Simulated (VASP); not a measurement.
# W7S16 (a cell with a defect) in VASP: settings compared

The runs below take W7S16 (a cell with a defect) through relaxation of the atoms, single point, with PBEsol, LDA.

All numbers are computed with VASP 6.6.1; they aren't measurements. Logs are shortened: lines on timing, memory, paths and dates and some standing lists are left out, and cuts for length are marked.

## Step 1: Starting point

The cell holds a defect, 23 atoms: a = 6.306 Å, b = 6.306 Å, c = 12.323 Å, α = 90.00°, β = 90.00°, γ = 120.00°.

## Step 2: Relaxation of the atoms, PBEsol, collinear spin, ferromagnetic start (atoms moved at random, drawn with an rms of 0.05 Å)

INCAR

```
  PREC = Accurate
  ENCUT = 350
  EDIFF = 1E-5
  ISMEAR = 0
  SIGMA = 0.03
  LREAL = Auto
  LASPH = True
  NELM = 120
  ALGO = Normal
  ISIF = 2
  LWAVE = False
  LCHARG = False
  ISPIN = 2
  MAGMOM = 0 0 0 0 0 0 0 0 0 0 0 0.5 0.5 0.5 0 0 0 0 0 0.5 0.5 0.5 0
  LORBIT = 11
  NUPDOWN = 3
  LMAXMIX = 4
  GGA = PS
  IBRION = 2
  NSW = 60
  EDIFFG = -0.03
  NELECT = 195.0
  ISYM = 0
  KPAR = 4
```

KPOINTS

```
regular mesh
0
Gamma
  3 3 2
```

POSCAR

```
W7S16
1.0
    6.3064000000      0.0000000000      0.0000000000
   -3.1532000000      5.4615026064      0.0000000000
    0.0000000000      0.0000000000     12.3230000000
W S
7 16
Direct
    0.1639060000      0.8341390000      0.2478620000
    0.6671180000      0.3366510000      0.2550900000
    0.6791230000      0.8409100000      0.2521580000
    0.3322270000      0.1730680000      0.7526890000
    0.3440440000      0.6715840000      0.7503550000
    0.8274730000      0.1614240000      0.7511790000
    0.8381270000      0.6688860000      0.7451860000
    0.1690850000      0.3350220000      0.6223690000
    0.1604540000      0.8283650000      0.6219770000
    0.6600950000      0.3299980000      0.6236590000
    0.6708180000      0.8304150000      0.6264720000
    0.3390310000      0.1809840000      0.1223740000
    0.3354400000      0.6717210000      0.1223400000
    0.8303090000      0.1758130000      0.1219610000
    0.8305380000      0.6616940000      0.1244900000
    0.1658830000      0.3262580000      0.8789130000
    0.1661520000      0.8291450000      0.8742320000
    0.6675090000      0.3419460000      0.8779830000
    0.6702850000      0.8390180000      0.8780490000
    0.3270430000      0.1568760000      0.3773050000
    0.3276800000      0.6626330000      0.3714410000
    0.8291730000      0.1723270000      0.3793730000
    0.8295990000      0.6672130000      0.3771360000
```

Potentials or basis: VASP PAW PBE potentials, release 64 (W_sv, S).

The run is started by

```console
> cat potpaw_PBE.64/W_sv/POTCAR potpaw_PBE.64/S/POTCAR > POTCAR
> mpirun -np 4 vasp_std > vasp.out
```

OUTCAR:

```text
PREC = Accurate
   ENCUT = 350
   EDIFF = 1E-5
   ISMEAR = 0
   LREAL = Auto
   LASPH = True
   NELM = 120
   ISIF = 2
   ISPIN = 2
   LORBIT = 11
   NUPDOWN = 3
   GGA = PS
   IBRION = 2
   NSW = 60
   EDIFFG = -0.03
   NELECT = 195.0
   ISYM = 0

 ion  position               nearest neighbor table
   1  0.164  0.834  0.248-  15 2.37  20 2.38  21 2.38  13 2.39  23 2.42  12 2.45   3 3.08   2 3.14
                             2 3.17   3 3.23
   2  0.667  0.337  0.255-  23 2.35  22 2.35  20 2.39  15 2.40  14 2.41  12 2.43   1 3.14   3 3.14
                             3 3.17   1 3.17
   3  0.679  0.841  0.252-  23 2.35  15 2.40  22 2.40  21 2.42  14 2.44  13 2.47   1 3.08   2 3.14
                             2 3.17   1 3.23
   4  0.332  0.173  0.753-  16 2.34   8 2.39  10 2.40  18 2.40  17 2.40   9 2.48   5 3.11   6 3.15
                             7 3.15   7 3.16   6 3.16   5 3.20
   5  0.344  0.672  0.750-  11 2.35  19 2.38  17 2.39   8 2.42   9 2.44  16 2.46   6 3.07   4 3.11
                             7 3.13   7 3.18   4 3.20   6 3.24
   6  0.827  0.161  0.751-  19 2.35  11 2.37  10 2.42  16 2.43  18 2.43   8 2.45   5 3.07   7 3.14
                             4 3.15   4 3.16   7 3.17   5 3.24
   7  0.838  0.669  0.745-  11 2.32   9 2.32  10 2.38  17 2.40  18 2.42  19 2.47   5 3.13   6 3.14
                             4 3.15   4 3.16   6 3.17   5 3.18
   8  0.169  0.335  0.622-   4 2.39   5 2.42   6 2.45
   9  0.160  0.828  0.622-   7 2.32   5 2.44   4 2.48
  10  0.660  0.330  0.624-   7 2.38   4 2.40   6 2.42
  11  0.671  0.830  0.626-   7 2.32   5 2.35   6 2.37
  12  0.339  0.181  0.122-   2 2.43   1 2.45
  13  0.335  0.672  0.122-   1 2.39   3 2.47
  14  0.830  0.176  0.122-   2 2.41   3 2.44
  15  0.831  0.662  0.124-   1 2.37   2 2.40   3 2.40
  16  0.166  0.326  0.879-   4 2.34   6 2.43   5 2.46
  17  0.166  0.829  0.874-   5 2.39   7 2.40   4 2.40
  18  0.668  0.342  0.878-   4 2.40   7 2.42   6 2.43
  19  0.670  0.839  0.878-   6 2.35   5 2.38   7 2.47
  20  0.327  0.157  0.377-   1 2.38   2 2.39
  21  0.328  0.663  0.371-   1 2.38   3 2.42
  22  0.829  0.172  0.379-   2 2.35   3 2.40
  23  0.830  0.667  0.377-   3 2.35   2 2.35   1 2.42

IMPORTANT INFORMATION: All symmetrisations will be switched off!
NOSYMM: (Re-)initialisation of all symmetry stuff for point group C_1.

----------------------------------------------------------------------------------------

                                     Primitive cell

  volume of cell :     424.4339

  direct lattice vectors                    reciprocal lattice vectors
     6.306400000  0.000000000  0.000000000     0.158569073  0.091549897  0.000000000
    -3.153200000  5.461502606  0.000000000     0.000000000  0.183099794  0.000000000
     0.000000000  0.000000000 12.323000000     0.000000000  0.000000000  0.081149071

  length of vectors
     6.306400000  6.306400000 12.323000000     0.183099794  0.183099794  0.081149071

  position of ions in fractional coordinates (direct lattice)
     0.163906000  0.834139000  0.247862000
     0.667118000  0.336651000  0.255090000
     0.679123000  0.840910000  0.252158000
     0.332227000  0.173068000  0.752689000
     0.344044000  0.671584000  0.750355000
     0.827473000  0.161424000  0.751179000
[... 15 lines left out ...]
     0.829173000  0.172327000  0.379373000
     0.829599000  0.667213000  0.377136000

  ion indices of the primitive-cell ions
   primitive index   ion index
                 1           1
                 2           2
                 3           3
                 4           4
                 5           5
                 6           6
[... 15 lines left out ...]
                22          22
                23          23

----------------------------------------------------------------------------------------

 KPOINTS: regular mesh

Automatic generation of k-mesh.
 Grid dimensions read from file:
 generate k-points for:    3    3    2

 Generating k-lattice:

  Cartesian coordinates                     Fractional coordinates (reciprocal lattice)
     0.052856358  0.030516632  0.000000000     0.333333333  0.000000000  0.000000000
     0.000000000  0.061033265  0.000000000     0.000000000  0.333333333  0.000000000
     0.000000000  0.000000000  0.040574535     0.000000000  0.000000000  0.500000000

  Length of vectors
     0.061033265  0.061033265  0.040574535

  Shift w.r.t. Gamma in fractional coordinates (k-lattice)
     0.000000000  0.000000000  0.000000000

 Subroutine IBZKPT returns following result:
 ===========================================

 Found     10 irreducible k-points:

 Following reciprocal coordinates:
            Coordinates               Weight
  0.000000  0.000000  0.000000      1.000000
  0.333333 -0.000000  0.000000      2.000000
  0.000000  0.333333  0.000000      2.000000
 -0.333333  0.333333  0.000000      2.000000
  0.333333  0.333333  0.000000      2.000000
  0.000000  0.000000  0.500000      1.000000
  0.333333 -0.000000  0.500000      2.000000
  0.000000  0.333333  0.500000      2.000000
 -0.333333  0.333333  0.500000      2.000000
  0.333333  0.333333  0.500000      2.000000
   k-points           NKPTS =     10   k-points in BZ     NKDIM =     10   number of bands    NBANDS=    119
   number of dos      NEDOS =    301   number of ions     NIONS =     23
   total plane-waves  NPLWV = 128000
   dimension x,y,z NGX =    40 NGY =   40 NGZ =   80
   dimension x,y,z NGXF=    80 NGYF=   80 NGZF=  160
   ions per type =               7  16
   NGX,Y,Z   is equivalent  to a cutoff of  10.54, 10.54, 10.79 a.u.
   NGXF,Y,Z  is equivalent  to a cutoff of  21.09, 21.09, 21.59 a.u.
 SYSTEM =  unknown system
   PREC   = accura    normal or accurate (medium, high low for compatibility)
   ISTART =      0    job   : 0-new  1-cont  2-samecut
   ICHARG =      2    charge: 1-file 2-atom 10-const
   ISPIN  =      2    spin polarized calculation?
   LNONCOLLINEAR =      F non collinear calculations
   LSORBIT =      F    spin-orbit coupling
   LASPH  =      T    aspherical Exc in radial PAW
   ENCUT  =  350.0 eV  25.72 Ry    5.07 a.u.   9.62  9.62 18.80*2*pi/ulx,y,z
   NELM   =    120;   NELMIN=  2; NELMDL= -5     # of ELM steps
   EDIFF  = 0.1E-04   stopping-criterion for ELM
   LREAL  =      T    real-space projection
   EDIFFG = -.3E-01   stopping-criterion for IOM
   NSW    =     60    number of steps for IOM
   IBRION =      2    ionic relax: 0-MD 1-quasi-New 2-CG
   NFREE  =      1    steps in history (QN), initial steepest desc. (CG)
   ISIF   =      2    stress and relaxation
   ISYM   =      0    0-nonsym 1-usesym 2-fastsym
   POTIM  = 0.5000    time-step for ionic-motion
   TEBEG  =    0.0;   TEEND  =   0.0 temperature during run
   PSTRESS=    0.0 pullay stress
   NELECT =     195.0000    total number of electrons
   NUPDOWN=       3.0000    fix difference up-down
   EMIN   =  10.00;   EMAX   =-10.00  energy-range for DOS
   EFERMI =   0.00;   METHOD = LEGACY
   ISMEAR =     0;   SIGMA  =   0.03  broadening in eV -4-tet -1-fermi 0-gaus
   EFERMI_NEDOS =   21; number of points for ismear=-14 and -15
   IALGO  =     38    algorithm
   IMIX   =      4    mixing-type and parameters
     AMIX     =   0.40;   BMIX     =  1.00
     AMIX_MAG =   1.60;   BMIX_MAG =  1.00
  volume/ion in A,a.u.               =      18.45       124.53
  Fermi-wavevector in a.u.,A,eV,Ry     =   1.263232  2.387162 21.711554  1.595754
  Thomas-Fermi vector in A             =   2.396599
   LORBIT       =     11    0 simple, 1 ext, 2 COOP (PROOUT), +10 PAW based schemes
   GGA     = PS    functional components
   LHFCALC =     F    Hartree Fock is set to
   AEXX    =    0.0000 exact exchange contribution
   IVDW    =     0    specifies the selected vdW correction
   LEPSILON=     F    determine dielectric tensor
   LRPA    =     F    only Hartree local field effects (RPA)
 conjugate gradient relaxation of ions
 spin polarized calculation
 Gauss-broadening in eV      SIGMA  =   0.03
  energy-cutoff  :      350.00
  volume of cell :      424.43
 maximum number of plane-waves:      6374
 NGX is ok and might be reduce to    40
   NGX = 19   NGY = 19   NGZ = 37

--------------------------------------- Ionic step        1  -------------------------------------------

 number of electron     194.9999995 magnetization       3.0000000

 Free energy of the ion-electron system (eV)
  ---------------------------------------------------
  ext. energy  EPLUGINS =         0.00000000
  ---------------------------------------------------
  free energy    TOTEN  =      -174.32296116 eV

  energy without entropy =     -174.32241597  energy(sigma->0) =     -174.32268856

------------------------ aborting loop because EDIFF is reached ----------------------------------------

  FORCE on cell =-STRESS in cart. coord.  units (eV):
  Direction    XX          YY          ZZ          XY          YZ          ZX
  --------------------------------------------------------------------------------------
  -------------------------------------------------------------------------------------
  Total       11.8106041     10.2760727      9.3744870     -0.2192781     -0.3394023      0.5684427
  in kB       44.5833385     38.7907024     35.3873456     -0.8277433     -1.2811950      2.1457896
  external PRESSURE =      39.5871288 kB  Pullay stress =       0.0000000 kB
[... 152 lines left out ...]
  FREE ENERGIE OF THE ION-ELECTRON SYSTEM (eV)
  ---------------------------------------------------
  free  energy   TOTEN  =      -174.8008822744 eV

  energy  without entropy=     -174.8006923078  energy(sigma->0) =     -174.80078729

[... ionic steps 4 to 9 ...]

--------------------------------------- Ionic step       10  -------------------------------------------

 number of electron     195.0000024 magnetization       3.0000000

------------------------ aborting loop because EDIFF is reached ----------------------------------------
[... 109 lines left out ...]
--------------------------------------- Ionic step       12  -------------------------------------------

 number of electron     195.0000026 magnetization       3.0000001

 Free energy of the ion-electron system (eV)
  ---------------------------------------------------
  ext. energy  EPLUGINS =         0.00000000
  ---------------------------------------------------
  free energy    TOTEN  =      -174.90068960 eV

  energy without entropy =     -174.90022627  energy(sigma->0) =     -174.90045794

 E-fermi :   6.5957     XC(G=0): -10.8850

 val. band max:        7.1873976876   @ k =   0.3333   0.3333   0.5000
 cond. band min:       6.6337196139   @ k =   0.0000   0.0000   0.0000
 fundamental gap:     -0.5536780737
 Fermi energy:         7.2407401294

 spin component 1

 k-point     1 :       0.0000    0.0000    0.0000
  band No.  band energies     occupation
      1     -68.1990      1.00000
      2     -68.1821      1.00000
      3     -68.1819      1.00000
      4     -68.1671      1.00000
      5     -67.5919      1.00000
      6     -67.5735      1.00000
[... 1109 lines left out ...]
    108       8.6256      0.00000
    109       8.6556      0.00000
 Fermi energy:         6.5957124841

 spin component 2

 k-point     1 :       0.0000    0.0000    0.0000
  band No.  band energies     occupation
      1     -68.1969      1.00000
      2     -68.1801      1.00000
      3     -68.1799      1.00000
      4     -68.1644      1.00000
      5     -67.4597      1.00000
      6     -67.4452      1.00000
[... 1109 lines left out ...]
    108       8.6423      0.00000
    109       8.6923      0.00000
 [bands above 109 left out]

------------------------ aborting loop because EDIFF is reached ----------------------------------------

  FORCE on cell =-STRESS in cart. coord.  units (eV):
  Direction    XX          YY          ZZ          XY          YZ          ZX
  --------------------------------------------------------------------------------------
  -------------------------------------------------------------------------------------
  Total       11.9925040     11.7297501     11.2353646      0.1110993     -0.0684580     -0.0439151
  in kB       45.2699848     44.2781261     42.4118920      0.4193840     -0.2584193     -0.1657732
  external PRESSURE =      43.9866676 kB  Pullay stress =       0.0000000 kB
[... 38 lines left out ...]
  FREE ENERGIE OF THE ION-ELECTRON SYSTEM (eV)
  ---------------------------------------------------
  free  energy   TOTEN  =      -174.9006895988 eV

  energy  without entropy=     -174.9002262736  energy(sigma->0) =     -174.90045794

 reached required accuracy - stopping structural energy minimisation

 total charge

# of ion       s       p       d       tot
------------------------------------------
    1        2.344   6.346   3.401  12.091
    2        2.344   6.346   3.392  12.081
    3        2.344   6.346   3.397  12.086
    4        2.326   6.338   3.435  12.099
    5        2.326   6.338   3.435  12.099
    6        2.326   6.338   3.435  12.099
[... 15 lines left out ...]
   22        1.360   2.324   0.000   3.685
   23        1.352   2.357   0.000   3.708
--------------------------------------------------
tot         38.066  81.800  23.929 143.796

 magnetization (x)

# of ion       s       p       d       tot
------------------------------------------
    1        0.004   0.012   0.238   0.254
    2        0.005   0.012   0.275   0.291
    3        0.004   0.012   0.261   0.277
    4        0.000   0.000   0.004   0.004
    5        0.000   0.000   0.004   0.005
    6        0.000   0.000   0.004   0.004
[... 15 lines left out ...]
   22        0.006   0.177   0.000   0.184
   23        0.000   0.026   0.000   0.026
--------------------------------------------------
tot          0.054   1.171   0.791   2.016
```

Run time: 45 min. Hardware: 4 MPI ranks of Intel Xeon Platinum 8488C (Sapphire Rapids), shared host; peak memory 0.7 GiB.

Results:

```yaml
Free_energy: -174.9007 eV
Energy_gained_by_relaxing: 25.1 meV/atom
Ionic_steps: 12
Largest_force_after_relaxing: 0.030 eV/Å
Net_moment: 3.00 μB per cell
Site_moments: W +0.25, +0.29, +0.28, +0.00, +0.01; S +0.00, +0.18, +0.20, +0.03, +0.19 μB
Valence_electrons_inside_the_program's_atomic_spheres: W 12.09, 12.08, 12.10; S 3.70, 3.68, 3.69, 3.71
```

Forces in eV/Å, atoms in the order of the input:
```
W   -0.015 -0.014 -0.001
W    0.022  0.013 -0.012
W    0.012 -0.010 -0.008
W    0.002  0.012 -0.004
W   -0.010 -0.004  0.003
W    0.004  0.007  0.002
W    0.012 -0.014  0.023
S   -0.006  0.000  0.002
S    0.002  0.005  0.000
S    0.008 -0.019 -0.001
S   -0.015  0.008 -0.016
S    0.015  0.009  0.005
S   -0.016  0.012  0.021
S    0.008 -0.025  0.013
S    0.008  0.012  0.006
S    0.000  0.003  0.000
S    0.000  0.003 -0.009
S    0.003  0.011 -0.006
S   -0.013  0.003  0.001
S    0.015 -0.010 -0.010
S   -0.007  0.022  0.009
S   -0.007 -0.019 -0.021
S   -0.021 -0.003  0.002
```

The path:
```csv
step,energy change (eV),largest force (eV/Å),pressure (GPa)
1,0.0000,2.1052,3.96
2,-0.3870,1.6272,4.14
3,-0.4779,0.6608,3.86
4,-0.5483,0.3091,4.37
5,-0.5496,0.4052,4.46
6,-0.5662,0.2540,4.61
7,-0.5673,0.1869,4.58
8,-0.5735,0.0881,4.49
9,-0.5739,0.1263,4.46
10,-0.5767,0.0553,4.39
11,-0.5768,0.0568,4.37
12,-0.5777,0.0296,4.40
```

Final structure:
```xyz
23
Lattice="6.3064 0.0000 0.0000 -3.1532 5.4615 0.0000 0.0000 0.0000 12.3230" Properties=species:S:1:pos:R:3 pbc="T T T"
W    -1.5560    4.5867    3.0819
W     3.1439    1.7874    3.0851
W     1.5386    4.5969    3.0845
W     1.5783    0.9104    9.2451
W     0.0029    3.6427    9.2461
W     4.7307    0.9117    9.2446
W     3.1553    3.6429    9.2447
S     0.0022    1.8220    7.6773
S    -1.5724    4.5520    7.6746
S     3.1535    1.8222    7.6750
S     1.5782    4.5530    7.6755
S     1.5424    0.9391    1.5621
S    -0.0074    3.6799    1.5266
S     4.7245    0.9394    1.5450
S     3.1397    3.6512    1.5572
S     0.0014    1.8211   10.8129
S    -1.5734    4.5527   10.8163
S     3.1539    1.8197   10.8156
S     1.5792    4.5539   10.8154
S     1.5662    0.9129    4.6331
S    -0.0072    3.6134    4.5807
S     4.7128    0.9169    4.6424
S     3.1442    3.6499    4.6102
```

Caveat: the k mesh is coarse (spacing up to 0.38 Å⁻¹), so the values aren't converged; the cell is charged against a uniform background, so pressure and absolute levels hang on convention; the PAW data sets were made with another functional, which shifts forces and pressure a little; the total moment is fixed, so each spin has its own Fermi level.

[end of part 1 of 3]
